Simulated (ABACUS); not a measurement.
Set up this calculation in ABACUS 3.10.1, as the native input.

| Item | Value |
| --- | --- |
| Task | band structure |
| Functional | PBE |
| Potentials or basis | PseudoDojo NC SR 0.4.1 PBE standard |
| Cutoff | 1361 eV |
| Density cutoff | 5442 eV |
| Basis | DZP LCAO (the cutoffs set its grid) |
| Occupations | fermi-dirac, width 0.05 eV |
| Spin | no spin polarisation |
| Orbital files | Ag Ag_confined-atom_7au_3s2p2d1f.orb, S S_confined-atom_7au_2s2p1d.orb |
| Radial cutoff of the potentials (pseudo_rcut) | 10 bohr |
| Density | read from an earlier self-consistent run |
| Path | G-X-W-K-G-L-U-W-L-K, U-X |
| Points for each segment of the path | 10 |
| SCF threshold on the density | 1e-07 |
| Max SCF steps | 100 |
| Eigensolver | genelpa |
| Mixing | broyden |
| Mixing share | 0.7 |
| Symmetry key | -1 |
| Bands | 33 |

The system is Ag2S.

```xyz
3
Lattice="0.0000 3.1240 3.1240 3.1240 0.0000 3.1240 3.1240 3.1240 0.0000" Properties=species:S:1:pos:R:3 pbc="T T T"
Ag    1.5620    1.5620    1.5620
Ag    4.6860    4.6860    4.6860
S     0.0000    0.0000    0.0000
```

The cell is a database's computed one.

The input as run:

INPUT

```
INPUT_PARAMETERS
suffix              Ag2S
calculation         nscf
basis_type          lcao
pseudo_dir          ./
orbital_dir         ./
symmetry            -1
dft_functional      pbe
ecutwfc             100.0
pseudo_rcut         10
nspin               1
nbands              33
ks_solver           genelpa
smearing_method     fd
smearing_sigma      0.00367493
scf_thr             1e-07
scf_nmax            100
mixing_type         broyden
mixing_beta         0.7
init_chg            file
out_band            1
```

STRU

```
ATOMIC_SPECIES
Ag 107.8682 Ag.upf
S 32.0600 S.upf

NUMERICAL_ORBITAL
Ag_confined-atom_7au_3s2p2d1f.orb
S_confined-atom_7au_2s2p1d.orb

LATTICE_CONSTANT
1.8897261246

LATTICE_VECTORS
0.0000000000 3.1239880000 3.1239880000
3.1239880000 0.0000000000 3.1239880000
3.1239880000 3.1239880000 0.0000000000

ATOMIC_POSITIONS
Direct

Ag
0.0
2
0.2500000000 0.2500000000 0.2500000000 1 1 1
0.7500000000 0.7500000000 0.7500000000 1 1 1

S
0.0
1
0.0000000000 0.0000000000 0.0000000000 1 1 1
```

KPT

```
K_POINTS
12
Line
0.00000000 0.00000000 0.00000000 10 // G
0.50000000 0.00000000 0.50000000 10 // X
0.50000000 0.25000000 0.75000000 10 // W
0.37500000 0.37500000 0.75000000 10 // K
0.00000000 0.00000000 0.00000000 10 // G
0.50000000 0.50000000 0.50000000 10 // L
0.62500000 0.25000000 0.62500000 10 // U
0.50000000 0.25000000 0.75000000 10 // W
0.50000000 0.50000000 0.50000000 10 // L
0.37500000 0.37500000 0.75000000 1 // K
0.62500000 0.25000000 0.62500000 10 // U
0.50000000 0.00000000 0.50000000 1 // X
```

Potentials or basis: PseudoDojo NC SR 0.4.1 PBE standard, DZP LCAO (the cutoffs set its grid).

The run is started by

```bash
$ OMP_NUM_THREADS=1 mpirun -np 4 abacus > log
```

It took 1.6 s on 4 MPI ranks on Intel(R) Xeon(R) Platinum 8259CL CPU @ 2.50GHz (Skylake/Cascade Lake), with other jobs on the host, peak memory 0.44 GiB a rank.
